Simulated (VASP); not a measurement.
Crystal: SiO2.

```xyz
6
Lattice="4.2332 0.0000 0.0000 0.0000 4.2332 0.0000 0.0000 0.0000 2.6935" Properties=species:S:1:pos:R:3 pbc="T T T"
Si    0.0000    0.0000    0.0000
Si    2.1166    2.1166    1.3467
O     3.4155    0.8177    1.3467
O     1.2989    1.2989    0.0000
O     0.8177    3.4155    1.3467
O     2.9343    2.9343    0.0000
```

The cell comes from a database or a generator and needn't be the stable form of this composition.

Program: VASP 6.6.1. Alike in all runs: potentials or basis VASP PAW PBE potentials, release 64 (Si, O); no spin polarisation; cell as given; k mesh 6 × 6 × 10; cutoff (eV) 520.

Task: Order these runs on this cell by their pressure, lowest first.
A. level PBEsol; smearing gaussian 0.02 eV; ladder free
B. level r2SCAN; smearing gaussian 0.02 eV; ladder gaps
C. level PBE; smearing fermi-dirac 0.05 eV

Result: B (-9.3 GPa), A (-6.0 GPa), C (0.0 GPa).

Caveats: the PAW data sets were made with another functional, which shifts forces and pressure a little (some runs).

Not every run made on this cell is shown here.

Cost: 3 timed runs behind this (inputs of 6 atoms) took 38 to 64 s of wall time each, on 1 to 2 MPI ranks of Intel Xeon 6975P-C (Granite Rapids) or Intel Xeon Platinum 8259CL (Skylake/Cascade Lake). The hosts were shared with other jobs, which can slow a run.
